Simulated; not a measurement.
**ZrS2: energy and stress against strain**

The task, for ZrS2: strain the cell along the Voigt pattern (0, 0, 0, 0, 0, 1).

Method: DFT r2SCAN, scalar-relativistic, plane waves, PAW.

### Step 1. Starting point

It takes space group P-3m1 (No. 164, trigonal). Conventional cell: a = 3.630 Å, b = 3.630 Å, c = 5.850 Å, α = 90.00°, β = 90.00°, γ = 120.00°. Zr (site symmetry -3m) has 6 S at 2.55 Å as nearest neighbours. Around S (site symmetry 3m) lie 3 Zr at 2.55 Å.

Coordinates:

```cif
data_structure
_symmetry_space_group_name_H-M 'P-3m1'
_symmetry_Int_Tables_number 164
_cell_length_a 3.6300
_cell_length_b 3.6300
_cell_length_c 5.8500
_cell_angle_alpha 90.000
_cell_angle_beta 90.000
_cell_angle_gamma 120.000
_cell_volume 66.76
loop_
_atom_site_label
_atom_site_type_symbol
_atom_site_symmetry_multiplicity
_atom_site_Wyckoff_symbol
_atom_site_fract_x
_atom_site_fract_y
_atom_site_fract_z
_atom_site_occupancy
Zr1 Zr 1 a 0.00000 0.00000 0.00000 1
S1 S 2 d 0.33333 0.66667 0.24920 1
```

Source of the structure: the Crystallography Open Database.

### Step 2. Probe: one point at the start

input.yaml reads:

```yaml
crystal:
  lattice:
    - [3.6299990406, 0.0, 0.0]
    - [-1.8149995203, 3.1436713848, 0.0]
    - [0.0, 0.0, 5.85]
  atoms:
    - { symbol: Zr, position: [0.0, 0.0, 0.0] }
    - { symbol: S, position: [0.3333333333, 0.6666666667, 0.2492] }
    - { symbol: S, position: [0.6666666667, 0.3333333333, 0.7508] }
basis:
  ecutwfc: 500
kpoints:
  mp_grid: { grid: [6, 6, 4] }
hamiltonian:
  xc: r2scan
scf:
  occupations: { method: gaussian, width: 0.1 }
output:
  forces: true
  stress: true
  eigenvalues: true
```

Launch:

```bash
$ dft run input.yaml --threads 1 --pin off --max-ram 1228MiB --backend cpu --events-out ev --progress --plain --runs-dir out
```

The log of the run, shortened:

```text
Warning: RAYON_NUM_THREADS=1 ignored (pool sized by the plan → 1); use --threads N
[...]
Pseudopotentials: kind: paw
Pseudopotential: Zr, paw, valence charge 12, recommended cutoff 500 eV (meta_gga), Zr.paw
Pseudopotential: S, paw, valence charge 6, recommended cutoff 500 eV (meta_gga), S.paw
Functional definition: r2SCAN
[...]
Crystal: 3 atoms, lattice volume = 66.757 Å³
Basis set: ecut = 500 eV, 1725 PW (Γ), exchange–correlation on 108×108×180 points (64 copies of the dense FFT grid, shifted against one another)
Bands: 16, of which v1, the nominal top of the filled ones, is band 12 counted from 1 (11 counted from 0)
Symmetry: 12 space group operations
Space group: P-3m1 (ITA 164), of the structure as read, at distance tolerance 4.1e-5 Å
k-points: 24 of 144
[...]
SCF iter   1: F=—  HF=-6011.982700 eV  |F-HF|=—  |Δ(HF+E_count)|=         —  Δρ=7.80e-3  dr2=8.11e-2  dr2_τ=3.74e-2  ethr=1.77e-3  ⟨swp⟩=5.2  Hψ=2136  notcnv=0
[...]
SCF iter   6: F=-6012.005345 eV  HF=-6012.005345 eV  |F-HF|=3.23e-9  |Δ(HF+E_count)|=   4.99e-7  Δρ=5.53e-6  dr2=3.05e-8  dr2_τ=1.62e-9  ethr=4.17e-10  ⟨swp⟩=6.3  Hψ=1923  notcnv=0
[...]
SCF converged after 6 iterations
Free energy (F): -6012.005345 eV
[...]
E sigma→0 (E₀):  -6012.005345 eV
Fermi energy:    7.715975 eV
[...]
--- Forces (eV/Å), atoms counted from 1 ---
  atom   1  Zr     0.00000000     0.00000000     0.00000000
  atom   2  S      0.00000000    -0.00000000     0.00074085
  atom   3  S      0.00000000     0.00000000    -0.00074085
[...]
--- Stress (GPa, compression-positive) ---
        3.401863       0.000000       0.000000
        0.000000       3.401863      -0.000000
        0.000000      -0.000000       1.454666
  P = ⅓ Tr σ = 2.7528 GPa (27.528 kbar)
--- Band table (eV; the first three rows and the last of 24) ---
  k-point 0: bands = ["-43.4673", "-20.8364", "-20.6672", "-20.6672", "-6.2228", "-4.6227", "2.4888", "4.2169", "4.2169", "7.0457", "7.0457", "7.1666", "9.0255", "9.0255", "9.7846", "12.3673"]
[...]
```

Run time: 5 s. Hardware: 1 thread of an Arm CPU, shared host; peak memory 0.46 GiB.

No relaxation comes first: the listed cell is the starting point.

### Step 3. Zero of the scan

input.yaml: that of step 2 with these lines changed.

```diff
@@ -12,3 +12,3 @@
 kpoints:
-  mp_grid: { grid: [6, 6, 4] }
+  mp_grid: { grid: [9, 9, 6] }
 hamiltonian:
@@ -16,3 +16,3 @@
 scf:
-  occupations: { method: gaussian, width: 0.1 }
+  occupations: { method: gaussian, width: 0.05 }
 output:
```

Launch:

```bash
$ dft run input.yaml --threads 1 --pin off --max-ram 1228MiB --backend cpu --events-out ev --progress --plain --runs-dir out
```

The log of the run:

```text
Warning: RAYON_NUM_THREADS=1 ignored (pool sized by the plan → 1); use --threads N
Engine: dft, aarch64-unknown-linux-gnu
Pseudopotentials: kind: paw
Pseudopotential: Zr, paw, valence charge 12, recommended cutoff 500 eV (meta_gga), Zr.paw
Pseudopotential: S, paw, valence charge 6, recommended cutoff 500 eV (meta_gga), S.paw
Functional definition: r2SCAN
  parameter k0 = 0.174
  parameter k1 = 0.065
  parameter a1 = 4.9479
  exchange = r2scan_x(k0 = k0, k1 = k1, a1 = a1)
  correlation = r2scan_c
Crystal: 3 atoms, lattice volume = 66.757 Å³
Basis set: ecut = 500 eV, 1725 PW (Γ), exchange–correlation on 108×108×180 points (64 copies of the dense FFT grid, shifted against one another)
Bands: 16, of which v1, the nominal top of the filled ones, is band 12 counted from 1 (11 counted from 0)
Symmetry: 12 space group operations
Space group: P-3m1 (ITA 164), of the structure as read, at distance tolerance 4.1e-5 Å
k-points: 62 of 486
Non-local potential: Zr, projectors of the file, l = 0: 3, l = 1: 2, l = 2: 2, l = 3: 2
Non-local potential: S, projectors of the file, l = 0: 2, l = 1: 2, l = 2: 2
PAW form: soft (Blöchl's): semilocal exchange-correlation on the pseudo side does not see the compensation charge
PAW frozen core: Zr, regenerated for the run's functional (the file was generated under x = pbe(κ = 0.804, μ = 0.2195149727645171), c = pbe(β = 0.06672455060314922))
PAW frozen core: S, regenerated for the run's functional (the file was generated under x = pbe(κ = 0.804, μ = 0.2195149727645171), c = pbe(β = 0.06672455060314922))
PAW one-centre angular grid: Zr, 590 points (default); XC on 160 Gauss nodes
PAW one-centre angular grid: S, 302 points (default); XC on 160 Gauss nodes
Initial density: superposition of atomic densities (neutral atoms: chi_scale 0, normalization atom), corrected by the library's trained network
Initial wavefunctions: pseudopotential atomic-orbital guess
Functional: x = r2scan, c = r2scan; τ floored in thin density (d = 2e-4 eV/Å³)
SCF iter   1: F=—  HF=-6011.990017 eV  |F-HF|=—  |Δ(HF+E_count)|=         —  Δρ=7.65e-3  dr2=7.72e-2  dr2_τ=3.72e-2  ethr=1.77e-3  ⟨swp⟩=5.8  Hψ=5585  notcnv=0
preconditioner: auto → Resta (q_TF=auto, 2.301 Å⁻¹)  ε∞=5.5  [insulator: Δε(μ)=1.251 eV  Ē_g=8.553 eV  σ=0.050 eV  W_gap=1.00  n_scr=22 (ndim 8)  ℏωp=18.2 eV  f_vac=0.014  D(μ)=0.00/eV (n_scr^D=0)  ε∞_Penn≈5.5]
SCF iter   2: F=—  HF=-6012.013609 eV  |F-HF|=—  |Δ(HF+E_count)|=   2.36e-2  Δρ=3.68e-3  dr2=8.82e-3  dr2_τ=1.33e-3  ethr=3.22e-4  ⟨swp⟩=3.0  Hψ=2473  notcnv=0
SCF iter   3: F=—  HF=-6012.013158 eV  |F-HF|=—  |Δ(HF+E_count)|=   4.51e-4  Δρ=1.23e-3  dr2=7.40e-4  dr2_τ=4.14e-5  ethr=3.68e-5  ⟨swp⟩=2.4  Hψ=1693  notcnv=0
SCF iter   4: F=—  HF=-6012.013251 eV  |F-HF|=—  |Δ(HF+E_count)|=   9.21e-5  Δρ=1.61e-4  dr2=2.28e-5  dr2_τ=1.57e-6  ethr=3.08e-6  ⟨swp⟩=2.7  Hψ=1618  notcnv=0
SCF iter   5: F=—  HF=-6012.013262 eV  |F-HF|=—  |Δ(HF+E_count)|=   1.15e-5  Δρ=3.69e-5  dr2=7.60e-7  dr2_τ=4.20e-8  ethr=9.49e-8  ⟨swp⟩=2.5  Hψ=1586  notcnv=0
SCF iter   6: F=-6012.013262 eV  HF=-6012.013262 eV  |F-HF|=5.77e-9  |Δ(HF+E_count)|=   4.48e-7  Δρ=5.70e-6  dr2=3.35e-8  dr2_τ=2.31e-9  ethr=4.17e-10  ⟨swp⟩=6.1  Hψ=4850  notcnv=0
SCF 1 converged in 6 iterations: F = -6012.013262 eV  dr2 = 3.35e-8
SCF converged after 6 iterations
Free energy (F): -6012.013262 eV
Harris-Foulkes:  -6012.013262 eV  (|F-HF|=5.77e-9)
Internal energy: -6012.013262 eV  (E = F + TS)
E sigma→0 (E₀):  -6012.013262 eV
Fermi energy:    7.741475 eV
--- Per-component energies (eV) ---
  E_band       = -175.815928
  E_kinetic    = 546.805314
  E_local      = -1275.250896  (includes V_loc(G=0)·N_el)
  E_nonlocal   = 133.665231
  E_hartree    = 444.722538
  E_xc         = -340.787226
  E_vxc        = -401.831431  (∫ρ·V_xc dr)
  E_paw        = -4189.071362  (= ΣΔE_a)
  E_vpaw       = -89.812511  (= ΣTr[D̂ρ^β])
  E_aug_tail   = 0.000012  (compensation charges beyond the density's cutoff)
  E_vtau       = 21.161645  (kinetic-family band-sum trace: ∫τ·v_τ [+ j·A + Jᵃ·Aᵃ] dr)
  E_ewald      = -1331.712599
  E_core_change = -0.384275  (= ΣΔE_core)
  E_smearing   = -0.000000  (= −TS)
  E_closure    = 0.000000  (closes the sum)
  Σ components = -6012.013262   (vs F -6012.013262, Δ=0.00e0)
--- Forces (eV/Å), atoms counted from 1 ---
  atom   1  Zr     0.00000000     0.00000000     0.00000000
  atom   2  S     -0.00000000    -0.00000000     0.00775785
  atom   3  S     -0.00000000     0.00000000    -0.00775785
  max |Σ_I F_I| component: 3.70e-17 eV/Å
--- Stress (GPa, compression-positive) ---
        3.286327      -0.000000       0.000000
       -0.000000       3.286327      -0.000000
        0.000000      -0.000000       1.507137
  P = ⅓ Tr σ = 2.6933 GPa (26.933 kbar)
--- Band table (eV; the first three rows and the last of 62) ---
  k-point 0: bands = ["-43.4606", "-20.8293", "-20.6616", "-20.6616", "-6.2260", "-4.6263", "2.4877", "4.2162", "4.2162", "7.0424", "7.0424", "7.1634", "9.0281", "9.0281", "9.7877", "12.3677"]
  k-point 1: bands = ["-43.4606", "-20.8295", "-20.6616", "-20.6616", "-6.1666", "-4.7253", "2.7078", "4.2274", "4.2274", "6.7034", "7.0021", "7.0021", "9.0183", "9.0183", "9.9661", "12.4701"]
  k-point 2: bands = ["-43.4605", "-20.8298", "-20.6616", "-20.6616", "-6.0197", "-4.9483", "3.2747", "4.2506", "4.2506", "5.7867", "6.9231", "6.9231", "8.9982", "8.9982", "10.1837", "12.6860"]
  k-point 61: bands = ["-43.4343", "-20.8702", "-20.8702", "-20.7491", "-4.8322", "-4.8322", "3.4634", "3.4634", "3.9752", "4.9843", "5.2125", "5.2125", "9.8903", "10.3702", "10.3702", "13.1737"]
```

It took 10 s on 1 thread of an Arm CPU, shared host; peak memory 0.5 GiB.

The reference gives a free energy of -6012.0133 eV, pressure 2.69 GPa, largest force 0.008 eV/Å and gap on the mesh 1.15 eV.

### Step 4. The scan: energy and stress against strain

The cell is strained by ε times the Voigt pattern (0, 0, 0, 0, 0, 1) (xx, yy, zz, yz, xz, xy; engineering shear), with fractional coordinates fixed (clamped ions). The stress on the pattern is the sum of the stress components weighted by it, tension positive.

### Step 5. At ε = -0.0200

input.yaml: that of step 3 with these lines changed.

```diff
@@ -2,4 +2,4 @@
   lattice:
-    - [3.6299990406, 0.0, 0.0]
-    - [-1.8149995203, 3.1436713848, 0.0]
+    - [3.6299990406, -0.0362999904, 0.0]
+    - [-1.8464362341, 3.16182138, 0.0]
     - [0.0, 0.0, 5.85]
```

Launch:

```bash
$ dft run input.yaml --threads 1 --pin off --max-ram 1228MiB --backend cpu --events-out ev --progress --plain --runs-dir out
```

The log of the run, shortened:

```text
Warning: RAYON_NUM_THREADS=1 ignored (pool sized by the plan → 1); use --threads N
[...]
Pseudopotentials: kind: paw
Pseudopotential: Zr, paw, valence charge 12, recommended cutoff 500 eV (meta_gga), Zr.paw
Pseudopotential: S, paw, valence charge 6, recommended cutoff 500 eV (meta_gga), S.paw
Functional definition: r2SCAN
[...]
Crystal: 3 atoms, lattice volume = 66.751 Å³
Basis set: ecut = 500 eV, 1725 PW (Γ), exchange–correlation on 108×108×180 points (64 copies of the dense FFT grid, shifted against one another)
Bands: 16, of which v1, the nominal top of the filled ones, is band 12 counted from 1 (11 counted from 0)
Symmetry: 2 space group operations
Space group: P-1 (ITA 2), of the structure as read, at distance tolerance 4.1e-5 Å
k-points: 244 of 486
[...]
SCF iter   1: F=—  HF=-6011.984108 eV  |F-HF|=—  |Δ(HF+E_count)|=         —  Δρ=7.66e-3  dr2=7.71e-2  dr2_τ=3.72e-2  ethr=1.77e-3  ⟨swp⟩=5.9  Hψ=22012  notcnv=0
[...]
SCF iter   6: F=-6012.007429 eV  HF=-6012.007429 eV  |F-HF|=6.28e-9  |Δ(HF+E_count)|=   4.52e-7  Δρ=5.59e-6  dr2=3.23e-8  dr2_τ=2.04e-9  ethr=4.17e-10  ⟨swp⟩=6.1  Hψ=19025  notcnv=0
[...]
SCF converged after 6 iterations
Free energy (F): -6012.007429 eV
[...]
E sigma→0 (E₀):  -6012.007429 eV
Fermi energy:    7.733280 eV
[...]
--- Forces (eV/Å), atoms counted from 1 ---
  atom   1  Zr     0.00000000     0.00000000     0.00000000
  atom   2  S     -0.07398859    -0.00260352     0.01134178
  atom   3  S      0.07398859     0.00260352    -0.01134178
[...]
--- Stress (GPa, compression-positive) ---
        3.318789       1.366396      -0.558600
        1.366396       3.337384      -0.020251
       -0.558601      -0.020251       1.529668
  P = ⅓ Tr σ = 2.7286 GPa (27.286 kbar)
--- Band table (eV; the first three rows and the last of 244) ---
  k-point 0: bands = ["-43.4584", "-20.8274", "-20.6634", "-20.6556", "-6.2254", "-4.6249", "2.4885", "4.1644", "4.2725", "6.9916", "7.0981", "7.1649", "8.9622", "9.0956", "9.7900", "12.3194"]
[...]
```

Run time: 38 s. Hardware: 1 thread of an Arm CPU, shared host; peak memory 0.67 GiB.

### Step 6. At ε = 0.0150

input.yaml: that of step 5 with these lines changed.

```diff
@@ -2,4 +2,4 @@
   lattice:
-    - [3.6299990406, -0.0362999904, 0.0]
-    - [-1.8464362341, 3.16182138, 0.0]
+    - [3.6299990406, 0.0272249928, 0.0]
+    - [-1.7914219849, 3.1300588884, 0.0]
     - [0.0, 0.0, 5.85]
```

Launch:

```bash
$ dft run input.yaml --threads 1 --pin off --max-ram 1228MiB --backend cpu --events-out ev --progress --plain --runs-dir out
```

The log of the run, shortened:

```text
Warning: RAYON_NUM_THREADS=1 ignored (pool sized by the plan → 1); use --threads N
[...]
Pseudopotentials: kind: paw
Pseudopotential: Zr, paw, valence charge 12, recommended cutoff 500 eV (meta_gga), Zr.paw
Pseudopotential: S, paw, valence charge 6, recommended cutoff 500 eV (meta_gga), S.paw
Functional definition: r2SCAN
[...]
Crystal: 3 atoms, lattice volume = 66.754 Å³
Basis set: ecut = 500 eV, 1721 PW (Γ), exchange–correlation on 108×108×180 points (64 copies of the dense FFT grid, shifted against one another)
Bands: 16, of which v1, the nominal top of the filled ones, is band 12 counted from 1 (11 counted from 0)
Symmetry: 2 space group operations
Space group: P-1 (ITA 2), of the structure as read, at distance tolerance 4.1e-5 Å
k-points: 244 of 486
[...]
SCF iter   1: F=—  HF=-6011.986686 eV  |F-HF|=—  |Δ(HF+E_count)|=         —  Δρ=7.66e-3  dr2=7.72e-2  dr2_τ=3.72e-2  ethr=1.77e-3  ⟨swp⟩=5.9  Hψ=21998  notcnv=0
[...]
SCF iter   6: F=-6012.009981 eV  HF=-6012.009981 eV  |F-HF|=6.39e-9  |Δ(HF+E_count)|=   4.51e-7  Δρ=5.58e-6  dr2=3.20e-8  dr2_τ=2.03e-9  ethr=4.17e-10  ⟨swp⟩=6.1  Hψ=19049  notcnv=0
[...]
SCF converged after 6 iterations
Free energy (F): -6012.009981 eV
[...]
E sigma→0 (E₀):  -6012.009981 eV
Fermi energy:    7.735214 eV
[...]
--- Forces (eV/Å), atoms counted from 1 ---
  atom   1  Zr     0.00000000     0.00000000     0.00000000
  atom   2  S      0.05546664    -0.00146477     0.00977205
  atom   3  S     -0.05546664     0.00146477    -0.00977205
[...]
--- Stress (GPa, compression-positive) ---
        3.304589      -1.024826       0.418761
       -1.024826       3.315049      -0.011394
        0.418761      -0.011394       1.519812
  P = ⅓ Tr σ = 2.7131 GPa (27.131 kbar)
--- Band table (eV; the first three rows and the last of 244) ---
  k-point 0: bands = ["-43.4593", "-20.8282", "-20.6633", "-20.6575", "-6.2257", "-4.6255", "2.4881", "4.1769", "4.2580", "7.0039", "7.0837", "7.1642", "8.9786", "9.0786", "9.7890", "12.3314"]
[...]
```

Run time: 38 s. Hardware: 1 thread of an Arm CPU, shared host; peak memory 0.67 GiB.

### Step 7. Point ε = -0.0100

input.yaml: that of step 6 with these lines changed.

```diff
@@ -2,4 +2,4 @@
   lattice:
-    - [3.6299990406, 0.0272249928, 0.0]
-    - [-1.7914219849, 3.1300588884, 0.0]
+    - [3.6299990406, -0.0181499952, 0.0]
+    - [-1.8307178772, 3.1527463824, 0.0]
     - [0.0, 0.0, 5.85]
```

Launch:

```bash
$ dft run input.yaml --threads 1 --pin off --max-ram 1228MiB --backend cpu --events-out ev --progress --plain --runs-dir out
```

The log of the run, shortened:

```text
Warning: RAYON_NUM_THREADS=1 ignored (pool sized by the plan → 1); use --threads N
[...]
Pseudopotentials: kind: paw
Pseudopotential: Zr, paw, valence charge 12, recommended cutoff 500 eV (meta_gga), Zr.paw
Pseudopotential: S, paw, valence charge 6, recommended cutoff 500 eV (meta_gga), S.paw
Functional definition: r2SCAN
[...]
Crystal: 3 atoms, lattice volume = 66.756 Å³
Basis set: ecut = 500 eV, 1725 PW (Γ), exchange–correlation on 108×108×180 points (64 copies of the dense FFT grid, shifted against one another)
Bands: 16, of which v1, the nominal top of the filled ones, is band 12 counted from 1 (11 counted from 0)
Symmetry: 2 space group operations
Space group: P-1 (ITA 2), of the structure as read, at distance tolerance 4.1e-5 Å
k-points: 244 of 486
[...]
SCF iter   1: F=—  HF=-6011.988533 eV  |F-HF|=—  |Δ(HF+E_count)|=         —  Δρ=7.66e-3  dr2=7.72e-2  dr2_τ=3.72e-2  ethr=1.77e-3  ⟨swp⟩=5.9  Hψ=21997  notcnv=0
[...]
SCF iter   6: F=-6012.011807 eV  HF=-6012.011807 eV  |F-HF|=6.40e-9  |Δ(HF+E_count)|=   4.50e-7  Δρ=5.62e-6  dr2=3.27e-8  dr2_τ=2.16e-9  ethr=4.17e-10  ⟨swp⟩=6.1  Hψ=19004  notcnv=0
[...]
SCF converged after 6 iterations
Free energy (F): -6012.011807 eV
[...]
E sigma→0 (E₀):  -6012.011807 eV
Fermi energy:    7.737345 eV
[...]
--- Forces (eV/Å), atoms counted from 1 ---
  atom   1  Zr     0.00000000     0.00000000     0.00000000
  atom   2  S     -0.03696564    -0.00065135     0.00865511
  atom   3  S      0.03696564     0.00065135    -0.00865511
[...]
--- Stress (GPa, compression-positive) ---
        3.294466       0.683229      -0.279085
        0.683229       3.299113      -0.005063
       -0.279085      -0.005063       1.512780
  P = ⅓ Tr σ = 2.7021 GPa (27.021 kbar)
--- Band table (eV; the first three rows and the last of 244) ---
  k-point 0: bands = ["-43.4600", "-20.8288", "-20.6630", "-20.6592", "-6.2259", "-4.6259", "2.4879", "4.1897", "4.2437", "7.0164", "7.0697", "7.1637", "8.9950", "9.0617", "9.7882", "12.3434"]
[...]
```

Wall time 38 s (1 thread of an Arm CPU, shared host); peak memory 0.67 GiB.

### Step 8. At ε = 0.0050

input.yaml: that of step 7 with these lines changed.

```diff
@@ -2,4 +2,4 @@
   lattice:
-    - [3.6299990406, -0.0181499952, 0.0]
-    - [-1.8307178772, 3.1527463824, 0.0]
+    - [3.6299990406, 0.0090749976, 0.0]
+    - [-1.8071403418, 3.139133886, 0.0]
     - [0.0, 0.0, 5.85]
```

Launch:

```bash
$ dft run input.yaml --threads 1 --pin off --max-ram 1228MiB --backend cpu --events-out ev --progress --plain --runs-dir out
```

The log of the run, shortened:

```text
[...]
SCF converged after 6 iterations
Free energy (F): -6012.012900 eV
[...]
E sigma→0 (E₀):  -6012.012900 eV
Fermi energy:    7.739717 eV
[...]
--- Forces (eV/Å), atoms counted from 1 ---
  atom   1  Zr     0.00000000     0.00000000     0.00000000
  atom   2  S      0.01848011    -0.00016340     0.00798444
  atom   3  S     -0.01848011     0.00016340    -0.00798444
[...]
--- Stress (GPa, compression-positive) ---
        3.288367      -0.341621       0.139516
       -0.341621       3.289536      -0.001269
        0.139516      -0.001269       1.508549
  P = ⅓ Tr σ = 2.6955 GPa (26.955 kbar)
--- Band table (eV; the first three rows and the last of 244) ---
  k-point 0: bands = ["-43.4604", "-20.8292", "-20.6625", "-20.6605", "-6.2260", "-4.6262", "2.4877", "4.2028", "4.2298", "7.0293", "7.0559", "7.1635", "9.0115", "9.0449", "9.7878", "12.3555"]
[...]
```

It took 37 s on 1 thread of an Arm CPU, shared host; peak memory 0.67 GiB.

### Step 9. All points together

Collected from the runs (energy zero: the undisturbed cell):

```tsv
ε	ΔE (meV/atom)	stress on the pattern (GPa)	pressure (GPa)	gap on the mesh (eV)
-0.0200	1.9	-1.37	2.7	1.11
-0.0100	0.5	-0.68	2.7	1.13
0.0000	0.0	0.00	2.7	1.15
0.0050	0.1	0.34	2.7	1.14
0.0150	1.1	1.02	2.7	1.12
```

### Step 10. What came out

```
                                                              quantity   value
slope of the stress at ε = 0, from the points at -0.0100, 0 and 0.0050  68 GPa
```

What this shows: The slope of the stress at zero strain, 68 GPa, estimates C66 with clamped ions in this Cartesian frame; letting the atoms relax could not make it stiffer. The reference stands under 2.7 GPa, so this is no zero-stress constant. No sampled point lies below the undisturbed cell. The gap on the mesh stays between 1.11 and 1.15 eV. Where a structure here is layered, its layers are held mostly by dispersion, which this level lacks, so their spacing and the stiffness across them are unreliable there.

Hardware used for the timed runs behind this: one thread (processor not recorded). The program was a development build.
